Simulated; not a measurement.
WO$_{2}$: what the smearing entropy tells about the Fermi level

Computed with an electronic-structure code, DFT PBEsol, scalar-relativistic, plane waves, PAW.

```
W O
1.0
     3.21256    0.00000    0.00000
     0.00000    4.83701    0.00000
    -3.17788    0.00000    4.80445
W O
2 4
Cartesian
  0.0000 2.4185 0.0000
  -1.5889 0.0000 2.4022
  1.6250 3.3750 0.9803
  -0.0013 0.9565 1.4219
  -1.5903 1.4621 3.8241
  0.0360 3.8806 3.3826
```

The plane-wave cutoff is 420 eV and the Γ-centred k-mesh is 14×8×8. The spin treatment is unpolarised.

The same metal under several smearings of width σ, on one mesh. F is the free energy, TS the smearing's entropy term for the cell of 6 atoms, and E = F + TS. Gaussian occupations are ½ erfc[(ε − μ)/σ], and N counts both spins. Spin–orbit coupling is left out, which shifts the bands of heavy elements.

| rule | σ (eV) | F − F(narrowest) (meV/atom) | TS (meV/cell) |
| --- | --- | --- | --- |
| Fermi–Dirac | 0.02 | -0.516 | 7.353 |
| Fermi–Dirac | 0.2 | -55.614 | 645.320 |
| Gaussian | 0.02 | 0.000 | 1.050 |
| Gaussian | 0.1 | -2.217 | 27.167 |
| Gaussian | 0.2 | -8.774 | 103.247 |
| Gaussian | 0.5 | -53.291 | 628.577 |

Question: For a density of states N (both spins) that is flat over the smeared range, TS = Nσ²/2 (Gaussian) and (π²/3)Nσ² (Fermi–Dirac). What N does each run give?

Answer:
| rule | σ (eV) | N (states/eV a cell) |
| --- | --- | --- |
| Fermi–Dirac | 0.02 | 5.59 |
| Fermi–Dirac | 0.2 | 4.90 |
| Gaussian | 0.02 | 5.25 |
| Gaussian | 0.1 | 5.43 |
| Gaussian | 0.2 | 5.16 |
| Gaussian | 0.5 | 5.03 |

Equal entropy needs σ_Gauss = π√(2/3) σ_FD = 2.57 σ_FD, so a Fermi–Dirac width acts like a Gaussian one 2.57 times as large. At moderate widths N lies between 5.16 and 5.59, nearly constant, so the density of states is smooth near the Fermi level and the mesh resolves it. At the narrowest widths only the few mesh levels within σ of μ count, so N can scatter there.

Question: To second order F = E0 − TS/2 and E = E0 + TS/2. How well does E0 = (E + F)/2 undo the smearing?

Answer:
```
       rule  σ (eV) F − E0(narrowest) (meV/atom) (E + F)/2 − E0(narrowest) (meV/atom)
Fermi–Dirac    0.02                         -0.60                                  0.01
Fermi–Dirac     0.2                        -55.70                                 -1.92
   Gaussian    0.02                         -0.09                                  0.00
   Gaussian     0.1                         -2.30                                 -0.04
   Gaussian     0.2                         -8.86                                 -0.26
   Gaussian     0.5                        -53.38                                 -1.00
```

At Gaussian 0.2 eV the free energy is off by -8.86 meV/atom and the mean by -0.26. What remains is of order σ⁴ plus the mesh error of the narrowest run, which is no exact reference. Forces and stress are derivatives of F, not of E0, so they keep the σ² error.

Cost: 6 runs of about 4.1 core-minutes in all, on Intel Xeon Processor @ 2.70GHz (shared hosts).

The finite density of states at the Fermi level makes this cell a metal, as expected for W(IV), whose two d electrons partly fill the t2g-derived bands above the mainly O 2p states. The extended 5d orbitals and their mixing with O 2p spread these bands out, which probably explains why N varies so little.

The lower N at the largest widths suggests that the density of states is curved or sloped around the Fermi level, a slope acting through the shift of μ at fixed electron number. The same higher-order terms leave the mean energy too low. Fermi–Dirac at 0.2 eV and Gaussian at 0.5 ev have similar entropies, yet the former leaves the larger error, -1.92 against -1.00 meV/atom, because its slower-decaying tails sample states further from μ.

The cell repeats after one W–W spacing along its short axis, so it excludes the alternating W–W pairs of ordinary monoclinic WO$_{2}$. That phase is also metallic, but its metal–metal bonding rearranges the d states, so N should not be carried over to it.
